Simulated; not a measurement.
CuS:

```
Cu S
1.0
     0.00000    2.43990    2.43990
     2.43990    0.00000    2.43990
     2.43990    2.43990    0.00000
Cu S
1 1
Direct
  0.00000 0.00000 0.00000
  0.50000 0.50000 0.50000
```

Measurements of this composition are mostly on another form, of space group No. 194.

Program: an electronic-structure code. Alike in all runs: task single point; potentials or basis all-electron LAPW, scalar-relativistic; no spin polarisation; cell as given; k mesh 9 × 9 × 9; cutoff (eV) 255; smearing fermi-dirac 0.05 eV; basis error allowed 0.001 eV/atom.

**Question.** Order these runs on this cell by their pressure, lowest first.
A. level PBEsol+U; U Cu d U = 8 eV
B. level PBEsol+U; U Cu d U = 5 eV
C. level PBEsol

**Answer.** C (-5.3 GPa), B (-3.5 GPa), A (-2.0 GPa).

Caveats: the run has no spin polarisation; U is the effective U less J, on atomic orbitals that reach past the spheres (some runs); U without spin polarisation on a metal has little footing (some runs).

Wall-clock times with 2 atoms in the input: PBEsol single point, 8.1 s; PBEsol+U single point (2 runs), 9.2 to 9.3 s each. They ran on one thread of Arm Neoverse V2. This isn't a like-for-like benchmark. The hosts were shared, so the times are rough. The program was a development build.
